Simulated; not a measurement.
**GdPt2Si2 (GdSi2Pt2-type): other levels of theory at one geometry**

The task here is to estimate one member of a computed series from the others.

Program: an electronic-structure code. Level of theory: DFT at several levels, plane waves, PAW. These are calculated values, not measurements.

1 further run of the same task is left out (set aside as unsound or not needed).

**Starting point**

Symmetry: P4/nmm, No. 129, tetragonal system. Conventional cell: a = 4.247 Å, b = 4.247 Å, c = 9.789 Å, α = 90.00°, β = 90.00°, γ = 90.00°. Gd (site symmetry 4mm) has 9 Si at 3.21 to 3.77 Å and 9 Pt at 3.24 to 3.61 Å as nearest neighbours. Si (site symmetry -4m2) is surrounded by 4 Pt at 2.44 Å and 4 Gd at 3.21 Å. Si (site symmetry 4mm) is surrounded by 5 Pt at 2.41 to 2.48 Å and 4 Gd at 3.23 Å. Pt (site symmetry -4m2) has 4 Si at 2.48 Å as nearest neighbours. Around Pt (site symmetry 4mm) lie 5 Si at 2.41 to 2.44 Å.

Coordinates:

```
CELL_PARAMETERS angstrom
4.24703 0.00000 0.00000
0.00000 4.24703 0.00000
0.00000 0.00000 9.78916
ATOMIC_POSITIONS crystal
Gd 0.00000 0.50000 0.74604
Gd 0.50000 0.00000 0.25396
Si 0.00000 0.00000 0.50000
Si 0.50000 0.50000 0.50000
Si 0.00000 0.50000 0.13139
Si 0.50000 0.00000 0.86861
Pt 0.00000 0.00000 0.00000
Pt 0.50000 0.50000 0.00000
Pt 0.00000 0.50000 0.37772
Pt 0.50000 0.00000 0.62228
```

An earlier run at PBE+U (U_eff = 6 eV on Gd 4f) left this cell at 17.657 Å³/atom and 0.00 GPa (6×6×2 mesh), metallic, moments in the atoms' spheres Gd 7.12 μB.

Levels to run: PBE+U with U = 7 eV on Gd 4f; PBE+U with U = 3 eV on Gd 4f; PBE+U+SOC with U = 6 eV on Gd 4f, moments along [001]. Hardware: 4 threads of AMD EPYC 7R43 (Zen 3), shared host.

The first run:

Input file input.yaml:

```yaml
crystal:
  lattice:
    - [4.2470337098, 0.0, 0.0]
    - [0.0, 4.2470337098, 0.0]
    - [0.0, 0.0, 9.789156791]
  atoms:
    - { symbol: Gd, position: [0.0, 0.5, 0.7460380711], spin: 7.83 }
    - { symbol: Gd, position: [0.5, 0.0, 0.2539619289], spin: 7.83 }
    - { symbol: Si, position: [0.0, 0.0, 0.5] }
    - { symbol: Si, position: [0.5, 0.5, 0.5] }
    - { symbol: Si, position: [0.0, 0.5, 0.1313855393] }
    - { symbol: Si, position: [0.5, 0.0, 0.8686144607] }
    - { symbol: Pt, position: [0.0, 0.0, 0.0] }
    - { symbol: Pt, position: [0.5, 0.5, 0.0] }
    - { symbol: Pt, position: [0.0, 0.5, 0.3777183138] }
    - { symbol: Pt, position: [0.5, 0.0, 0.6222816862] }
basis:
  ecutwfc: 420
  ecutrho_ratio: 4
kpoints:
  mp_grid: { grid: [6, 6, 2] }
hamiltonian:
  xc: pbe
  hubbard: { sites: [{ species: Gd, l: f, u_eff: 7.0 }] }
scf:
  occupations: { method: gaussian, width: 0.05 }
  lower_state_search: "off"
output:
  forces: true
  stress: true
  eigenvalues: true
  populations: true
  hubbard: { sites: [{ species: Gd, l: f }] }
  dos: { projected: true, de: 0.02 }
magnetization:
  spin_polarized: true
checkpoint:
  read: start.run
  write: ck
  compress: false
  write_wavefunctions: false
  write_every: 100000
```

The run starts from a saved state of the same cell, the folder start.run.

Started as:

```console
dft run input.yaml --threads 4 --pin off --max-ram 8192MiB --backend cpu --events-out ev --progress --plain --runs-dir out
```

Steps of the session up to this table: PBE+U with U = 7 eV on Gd 4f; PBE+U with U = 3 eV on Gd 4f; Seeding on a coarse mesh: PBE+U+SOC with U = 6 eV on Gd 4f, moments along [001]; PBE+U+SOC with U = 6 eV on Gd 4f, moments along [001].

One table of the session follows, with a row left open; its other results are not shown here.

```
                                                level  pressure (GPa)  largest spin moment (μB)
                         PBE+U with U = 6 eV on Gd 4f             0.0                      7.12
                         PBE+U with U = 3 eV on Gd 4f               ?                         ?
                         PBE+U with U = 7 eV on Gd 4f             0.0                      7.12
PBE+U+SOC with U = 6 eV on Gd 4f, moments along [001]            -0.5                      7.07
```

**Question.** Estimate the row for PBE+U with U = 3 eV on Gd 4f.

As computed: pressure (GPa): -0.1; largest spin moment (μB): 7.09. In the column «pressure (GPa)» it lies between PBE+U+SOC with U = 6 eV on Gd 4f, moments along [001] (-0.5) and PBE+U with U = 6 eV on Gd 4f (0.0).

The pressure runs from -0.5 GPa (PBE+U+SOC with U = 6 eV on Gd 4f, moments along [001]) to 0.0 GPa (PBE+U with U = 7 eV on Gd 4f); a negative pressure means that level wants a smaller cell, a positive one a larger cell. Runs that start from the base's state can stay on it, so another U may have a lower state that wasn't reached. Total energies of different levels have different zeros and can't be compared.

Caveats from the session: Warnings in the runs' records: filled band counts differ across k points, stress scf threshold loose, stability check not made.

Timing: 5 timed runs behind this (inputs of 10 atoms) took 20 s to 2.7 min of wall time each (median 68 s), on 4 threads of AMD EPYC 7R43 (Zen 3). Among them: PBE+U single point (2 runs), 20 to 24 s each; PBE+U single point with spin-orbit coupling (2 runs), 90 s to 2.7 min each. Each time covers all that its run computed. The machines were shared with other jobs. The program was a development build.
